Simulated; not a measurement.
# TaRu: response to equal strain of all cell vectors

The task here is to estimate one member of a computed series from the others.

Computed with an electronic-structure code (DFT PBEsol, scalar-relativistic, plane waves, PAW, unless a step's input says otherwise).

3 further runs of the same task are left out: 3 set aside as unsound or not needed.

## The structure to begin with

Symmetry: Pm-3m, No. 221, cubic system. The conventional cell has a = 3.140 Å, b = 3.140 Å, c = 3.140 Å, α = 90.00°, β = 90.00°, γ = 90.00°. Ta (site symmetry m-3m) has 8 Ru at 2.72 Å as nearest neighbours. Around Ru (site symmetry m-3m) lie 8 Ta at 2.72 Å.

Coordinates:

```xyz
2
Lattice="3.1398 0.0000 0.0000 0.0000 3.1398 0.0000 0.0000 0.0000 3.1398" Properties=species:S:1:pos:R:3 pbc="T T T"
Ta    1.5699    1.5699    1.5699
Ru    0.0000    0.0000    0.0000
```

This cell was relaxed beforehand with the same method: volume 15.48 Å³/atom, gap on the mesh none (metal).

The unstrained cell comes from an earlier run at this level (2 atoms, E(σ→0) -15623.5163 eV, gap none (metal)).

Set-up of the first run:

The input, input.yaml:

```yaml
crystal:
  lattice:
    - [3.0770106575, 0.0, 0.0]
    - [0.0, 3.0770106575, 0.0]
    - [0.0, 0.0, 3.0770106575]
  atoms:
    - { symbol: Ta, position: [0.5, 0.5, 0.5] }
    - { symbol: Ru, position: [0.0, 0.0, 0.0] }
basis:
  ecutwfc: 420
kpoints:
  mp_grid: { grid: [16, 16, 16] }
hamiltonian:
  xc: pbesol
scf:
  occupations: { method: gaussian, width: 0.1 }
output:
  forces: true
  stress: true
  eigenvalues: true
```

Run with:

```
$ dft run input.yaml --threads 1 --pin off --max-ram 2560MiB --backend cpu --events-out ev --progress --plain --runs-dir out
```

Among the steps run: Strain -2.0 %; At +2.0 %; The cell strained by -4.0 %; At +4.0 %; Strain -6.0 %; Strain +6.0 %.

One of the session's tables, all rows but one given; the rest of the session is left out.

It belongs to the step «Energy and stress against strain (a metal throughout)». Lengths are those of the vectors of the cell that was run; stresses in GPa:

```
strain (%)  ΔE (meV/atom)  a (Å)  b (Å)  c (Å)
      -6.0          518.7  2.951  2.951  2.951
      -4.0              ?      ?      ?      ?
      -2.0           49.8  3.077  3.077  3.077
      +0.0            0.0  3.140  3.140  3.140
      +2.0           45.0  3.203  3.203  3.203
      +4.0          167.1  3.265  3.265  3.265
      +6.0          351.8  3.328  3.328  3.328
```

Q: Estimate the row for strain (%) = -4.0 from the others.

Worked estimate for «ΔE (meV/atom)». A straight line through the neighbours (-6.0, 518.7) and (-2.0, 49.8) gives 518.7 + (49.8 − 518.7) × (-4.0 + 6.0) / (-2.0 + 6.0) = 284.2; a parabola fitted to 3 rows on both sides gives 222.7.

The run gave: ΔE (meV/atom): 214.8; a (Å): 3.014; b (Å): 3.014; c (Å): 3.014. In «ΔE (meV/atom)» the line misses by +69.4 and the parabola by +7.9.

ΔE is over the unstrained cell. Stress in GPa, positive in compression, on the Cartesian axes of the input. 

Wall times with 2 atoms in the input: PBEsol single point (7 runs), 2.2 to 7.5 s each; PBEsol cell relaxation, 7.7 s. They ran on one thread of Intel Xeon 6975P-C (Granite Rapids) or Intel Xeon Platinum 8259CL (Skylake/Cascade Lake). Each time covers all that its run computed. The hosts were shared, and the program was a development build.
